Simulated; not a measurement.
## Bands of Tc

```
Tc
1.0
     0.00000    1.95000    1.95000
     1.95000    0.00000    1.95000
     1.95000    1.95000    0.00000
Tc
1
Cartesian
  0.0000 0.0000 0.0000
```

The cell comes from COD entry 1534910, which wasn't checked; take it as a given geometry.

Level of theory: DFT, r2SCAN, all-electron LAPW, scalar-relativistic.

Settings: a Γ-centred 18×18×18 k mesh, Fermi–Dirac smearing of 0.03 eV, basis error target 0.25 meV/atom, no spin polarisation.

Points in fractions of the reciprocal vectors of this cell: Γ (0, 0, 0), X (0.5, 0, 0.5), U (0.625, 0.25, 0.625), K (0.375, 0.375, 0.75), L (0.5, 0.5, 0.5), W (0.5, 0.25, 0.75). The path joins them by straight lines in the order Γ–X–U–K–Γ–L–W–X; legs that retrace an earlier one aren't tabulated. Energies are in eV from the Fermi level.

Task: Metal or insulator at this level of theory?

Result: No gap opens: metallic or semimetallic.

Task: Tabulate bands 11 to 18, counted from the lowest band of the run, along the path.

Result: 
```tsv
k (1/Å)	point	band 11	band 12	band 13	band 14	band 15	band 16	band 17	band 18
0.00	Γ	-39.66	-39.66	-7.75	-1.82	-1.82	-1.82	0.88	0.88
0.32		-39.70	-39.70	-7.19	-2.28	-1.49	-1.49	0.37	1.04
0.64		-39.81	-39.81	-5.81	-3.33	-0.62	-0.54	-0.54	1.49
0.97		-39.95	-39.95	-5.09	-4.40	-0.20	0.92	0.92	2.08
1.29		-40.06	-40.06	-5.62	-5.15	2.24	2.53	2.53	2.61
1.61	X	-40.10	-40.10	-5.94	-5.41	2.83	3.36	3.36	3.83
1.72		-40.11	-40.09	-5.89	-5.35	2.53	2.73	3.33	4.72
1.84		-40.15	-40.08	-5.74	-5.18	1.57	2.45	3.22	5.86
1.95		-40.21	-40.06	-5.52	-4.89	0.68	2.05	3.05	7.06
2.07		-40.29	-40.04	-5.26	-4.50	-0.13	1.59	2.82	8.29
2.18	U	-40.37	-40.00	-4.96	-4.04	-0.85	1.12	2.53	9.52
2.38		-40.39	-40.01	-4.65	-3.76	-1.48	0.74	2.60	9.28
2.58		-40.37	-40.03	-4.21	-3.43	-2.34	0.39	2.77	9.41
2.77		-40.37	-40.03	-4.21	-3.43	-2.34	0.39	2.77	9.41
2.97		-40.39	-40.01	-4.65	-3.76	-1.48	0.74	2.60	9.28
3.17	K	-40.37	-40.00	-4.96	-4.04	-0.85	1.12	2.53	9.52
3.51		-40.36	-39.89	-3.93	-2.99	-2.43	-0.02	1.44	6.90
3.85		-40.09	-39.79	-4.00	-3.08	-2.28	-0.46	0.22	4.25
4.19		-39.86	-39.71	-5.58	-2.88	-1.41	-0.85	-0.16	1.85
4.53		-39.71	-39.67	-7.12	-2.21	-1.57	-1.51	0.51	0.92
4.88	Γ	-39.66	-39.66	-7.75	-1.82	-1.82	-1.82	0.88	0.88
5.16		-39.67	-39.67	-7.33	-2.06	-1.64	-1.64	0.76	0.76
5.43		-39.72	-39.72	-6.29	-2.40	-1.37	-1.37	0.75	0.75
5.71		-39.77	-39.77	-5.55	-1.78	-1.50	-1.50	1.42	1.42
5.99		-39.81	-39.81	-5.56	-1.80	-1.80	0.03	2.38	2.38
6.27	L	-39.82	-39.82	-5.65	-1.93	-1.93	1.14	2.83	2.83
6.50		-39.88	-39.84	-5.40	-2.23	-1.70	0.16	2.77	4.05
6.73		-40.05	-39.89	-4.73	-2.93	-1.08	-1.01	2.61	5.98
6.95		-40.24	-39.97	-3.90	-3.68	-2.04	-0.09	2.53	8.00
7.18		-40.40	-40.06	-4.22	-3.17	-2.65	0.38	2.95	9.90
7.41	W	-40.46	-40.11	-4.41	-2.86	-2.86	0.38	3.37	10.94
7.57		-40.35	-40.11	-4.61	-3.75	-1.81	0.67	3.37	9.67
7.73		-40.25	-40.11	-5.06	-4.46	-0.63	1.34	3.37	8.23
7.89		-40.17	-40.10	-5.52	-4.98	0.68	2.08	3.36	6.70
8.05		-40.11	-40.10	-5.83	-5.30	2.09	2.63	3.36	5.16
8.22	X	-40.10	-40.10	-5.94	-5.41	2.83	3.36	3.36	3.83
```

The run behind this needed 32 s on one thread (processor not recorded). The command was `dft run input.yaml --threads 1 --pin off --max-ram 2048MiB --backend cpu --events-out ev --progress --plain --runs-dir out`. The program was a development build.
